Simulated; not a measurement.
Runs of the program on Ti2Pd. It takes space group I4/mmm (No. 139, tetragonal). The conventional cell has a = 3.090 Å, b = 3.090 Å, c = 10.054 Å, α = 90.00°, β = 90.00°, γ = 90.00°. Pd (site symmetry 4/mmm) has 8 Ti at 2.71 Å and 4 Pd at 3.09 Å as nearest neighbours. Ti (site symmetry 4mm) has 4 Pd at 2.71 Å and 8 Ti at 2.84 to 3.09 Å as nearest neighbours.

```tsv
task	level	cell	cutoff (eV)	basis error allowed	gap on the mesh (eV)	pressure (GPa)	V0 of scaled cells (Å³/atom)	B0 (GPa)	largest force (eV/Å)
single point	PBE	atoms moved at random, drawn with an rms of 0.05 Å	274	0.001 eV/atom	none	2.8	-	-	0.90
equation of state	PBE	as given	-	0.001 eV/atom	-	-	(a)	(c)	-
single point	PBE	as given	261	0.001 eV/atom	none	(b)	-	-	0.73
equation of state	PBEsol	as given	-	0.002 eV/atom	-	-	15.64	158	-
equation of state	LDA	as given	-	0.002 eV/atom	-	-	15.17	171	-
```

Alike in all rows: potentials or basis all-electron LAPW, scalar-relativistic; no spin polarisation; k mesh 12 × 12 × 12; smearing fermi-dirac 0.05 eV.

Problem. Estimate the missing entries.

Solution. (a) 16.28; (b) 2.6; (c) 142.

Caveats: the cell was scaled at fixed shape and fractional positions, which overstates the stiffness of a crystal with free parameters, most of all of layers and chains (some runs).

A k mesh can miss the band edges, and the runs leave out spin-orbit coupling on Pd.

A gap of «none» marks a metal or a gap under the smearing width.

Wall-clock times with 3 atoms in the input: PBE single point (2 runs), 14 s to 2.3 min each; PBE equation of state, 99 s; LDA equation of state, 4.7 min; PBEsol equation of state, 5.1 min. They ran on 2 threads of AMD EPYC 7R43 (Zen 3) or AMD EPYC 9R45 (Zen 5). Each time covers all that its run computed. The hosts were shared, and the program was a development build.
